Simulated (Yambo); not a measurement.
# AlAs (F-43m) in Yambo: notebook, part 2 of 2

Yambo 5.3.0. Earlier steps stand in the parts before.

### Step 5. Optical spectrum, PBEsol

optics5.in reads:

```
optics
chi
tddft
Chimod= "LRC"
% BndsRnXd
 1 | 34 |
%
NGsBlkXd= 3 Ry
% LongDrXd
 1 | 1 | 0 |
%
% QpntsRXd
 1 | 1 |
%
% EnRngeXd
 0 | 20 | eV
%
% DmRngeXd
 0.3 | 0.3 | eV
%
ETStpsXd= 150
LRC_alpha= -0.1
```

scf.in reads:

```
&CONTROL
  calculation = 'scf'
  prefix = 'pwscf'
  outdir = './tmp'
  pseudo_dir = './pseudo'
/
&SYSTEM
  ibrav = 0
  nat = 2
  ntyp = 2
  ecutwfc = 84
  nbnd = 15
  occupations = 'smearing'
  smearing = 'fd'
  degauss = 0.00367493
  force_symmorphic = .true.
/
&ELECTRONS
  conv_thr = 4d-10
  electron_maxstep = 120
  mixing_beta = 0.5
/
ATOMIC_SPECIES
As    74.9216 As.upf
Al    26.9815 Al.upf
CELL_PARAMETERS angstrom
   0.0000000000    2.8304000000    2.8304000000
   2.8304000000    0.0000000000    2.8304000000
   2.8304000000    2.8304000000    0.0000000000
ATOMIC_POSITIONS angstrom
As     4.2456000000    4.2456000000    4.2456000000
Al     0.0000000000    0.0000000000    0.0000000000
K_POINTS automatic
16 16 16 0 0 0
```

nscf.in reads:

```
&CONTROL
  calculation = 'nscf'
  prefix = 'pwscf'
  outdir = './tmp'
  pseudo_dir = './pseudo'
/
&SYSTEM
  ibrav = 0
  nat = 2
  ntyp = 2
  ecutwfc = 84
  nbnd = 34
  occupations = 'fixed'
  force_symmorphic = .true.
/
&ELECTRONS
  conv_thr = 1d-08
  diago_full_acc = .true.
  diago_thr_init = 1d-06
/
ATOMIC_SPECIES
As    74.9216 As.upf
Al    26.9815 Al.upf
CELL_PARAMETERS angstrom
   0.0000000000    2.8304000000    2.8304000000
   2.8304000000    0.0000000000    2.8304000000
   2.8304000000    2.8304000000    0.0000000000
ATOMIC_POSITIONS angstrom
As     4.2456000000    4.2456000000    4.2456000000
Al     0.0000000000    0.0000000000    0.0000000000
K_POINTS automatic
16 16 16 0 0 0
```

Potentials or basis: PseudoDojo 0.4.1 SR PBEsol standard.

Command:

```
$ OMP_NUM_THREADS=1 pw.x -in scf.in > scf.out
$ OMP_NUM_THREADS=1 pw.x -in nscf.in > nscf.out
$ cd tmp/pwscf.save; p2y; mv SAVE ../..; cd ../..
$ OMP_NUM_THREADS=1 yambo
$ OMP_NUM_THREADS=1 yambo -F optics5.in -J optics5 -C optics5_out
```

Yambo's report:

```text
[... sections 02.01 to 02.04 as in the set-up run ...]

  [02.05] Energies & Occupations
  ==============================

  [X] === General ===
  [X] Electronic Temperature                        :  0.000000  0.000000 [eV K]
  [X] Bosonic    Temperature                        :  0.000000  0.000000 [eV K]
  [X] Finite Temperature mode                       : no
  [X] El. density                                   :  0.39692E+24 [cm-3]
  [X] Fermi Level                                   :  6.403341 [eV]

  [X] === Gaps and Widths ===
  [X] Conduction Band Min                           :  1.326547 [eV]
  [X] Valence Band Max                              :  0.000000 [eV]
  [X] Filled Bands                                  :   9
  [X] Empty Bands                                   :   10   34
  [X] Direct Gap                                    :  1.951221 [eV]
  [X] Direct Gap localized at k                     :  1
  [X] Indirect Gap                                  :  1.326547 [eV]
  [X] Indirect Gap between kpts                     :    1   73
  [X] Last valence band width                       :  2.854913 [eV]
  [X] 1st conduction band width                     :  2.912655 [eV]

 [03] Transferred momenta grid and indexing
 ==========================================

 IBZ Q-points                                      :  145
 BZ  Q-points                                      :   4096

 K/Q-points units:
 rlu = crystal or reduced units; cc = cartesian coordinates; iku = interal k-units

 Q [  1]        [rlu]:  0.000000  0.000000  0.000000
 Q [  2]        [rlu]:  0.20264E-17  0.20264E-17  0.62500E-01
 Q [  3]        [rlu]:  0.40528E-17  0.40528E-17  0.12500
 Q [  4]        [rlu]: -0.18580E-16 -0.18580E-16  0.18750
 Q [  5]        [rlu]:  0.81056E-17  0.81056E-17  0.25000
 Q [  6]        [rlu]: -0.18656E-16  0.36856E-16  0.31250
[... 42 lines left out ...]
 Q [ 49]        [rlu]: -0.97223E-17  0.25000      0.25000
 Q [ 50]        [rlu]: -0.94140E-17  0.25000      0.31250

 Remaining 95 points informations can be written running with -fatlog

 [04] Dipoles
 ============

  [04.01] Setup: observables and procedures
  =========================================

  [WF-Oscillators/G space/Transverse up loader] Normalization (few states)  min/max  :  0.12335E-16   1.0000

  [WR./optics5//ndb.dipoles]------------------------------------------------------
   Brillouin Zone Q/K grids (IBZ/BZ)                :    145   4096    145   4096
   RL vectors                                       :   5029 [WF]
   Fragmentation                                    : yes
   Electronic Temperature                           :  0.000000 [K]
   Bosonic    Temperature                           :  0.000000 [K]
   DIP band range                                   :    1   34
   DIP band range limits                            :   9  10
   DIP e/h energy range                             : -1.000000 -1.000000 [eV]
   RL vectors in the sum                            :   5029
   [r,Vnl] included                                 : yes
   Bands ordered                                    : yes
   Direct v evaluation                              : no
   Approach used                                    : G-space v
   Dipoles computed                                 : R V P [G-space]
   Wavefunctions                                    : Perdew, Burke & Ernzerhof SOL(X)+Perdew, Burke & Ernzerhof SOL(C)

  [WARNING] [r,Vnl^pseudo] included in position and velocity dipoles.

  [WARNING] In case H contains other non local terms, these are neglected

 [05] Optics
 ===========

 [X-CG] R(p) Tot o/o(of R):    24702   921600      100
```

Results:

| Item | Value |
| --- | --- |
| Band gap on the k mesh, mean-field level | 1.33 eV, indirect (least direct gap 1.95 eV) |
| Absorption peak | 4.16 eV |
| Electronic dielectric constant along the field | 9.37 |
| Electronic dielectric constant along the field, independent particles | 10.07 |

Dielectric function (along the field direction of the input):
```csv
energy (eV),real part,imaginary part
0.27,9.40,0.59
1.21,10.16,0.81
2.28,12.97,2.51
3.36,13.79,11.22
4.30,2.45,18.98
5.37,-2.37,9.71
6.44,-3.39,5.29
7.52,-2.67,3.30
8.46,-2.15,2.49
9.53,-1.63,1.73
10.60,-1.22,1.15
11.68,-0.84,0.75
12.62,-0.53,0.55
13.69,-0.24,0.41
14.77,-0.04,0.36
15.84,0.08,0.32
16.78,0.19,0.27
17.85,0.30,0.23
18.93,0.35,0.20
20.00,0.42,0.17
```

Caveat: the long-range kernel's strength is typed, not fitted to the crystal's screening; independent-particle spectra lack excitons. PBEsol gaps usually lie below the measured ones, often by a third to a half.

### Step 6. Summary

```tsv
direction of the field or of q to 0	broadening	kernel	top of the energy range	energy points	other keys	gap on the mesh (eV)
x + y	0.1 eV	adiabatic LDA	15 eV	150	-	1.33
x	0.1 eV	none (independent particles)	30 eV	300	-	1.33
y	0.1 eV	Hartree (RPA with local fields)	10 eV	300	-	1.33
x + y	0.3 eV	long-range correction	20 eV	150	several, not listed	1.33
```

Alike in all rows: task optical spectrum; level PBEsol; potentials or basis PseudoDojo 0.4.1 SR PBEsol standard; no spin polarisation; cell as given; k mesh 16 × 16 × 16; cutoff (eV) 1143; smearing fixed.

Caveats: these spectra lack excitons (some runs); independent-particle spectra lack excitons (some runs); the LDA kernel is used on GGA states, which is inconsistent by a few percent (some runs); the long-range kernel's strength is typed, not fitted to the crystal's screening (some runs).

Absolute energies hang on the potentials; compare differences alone.
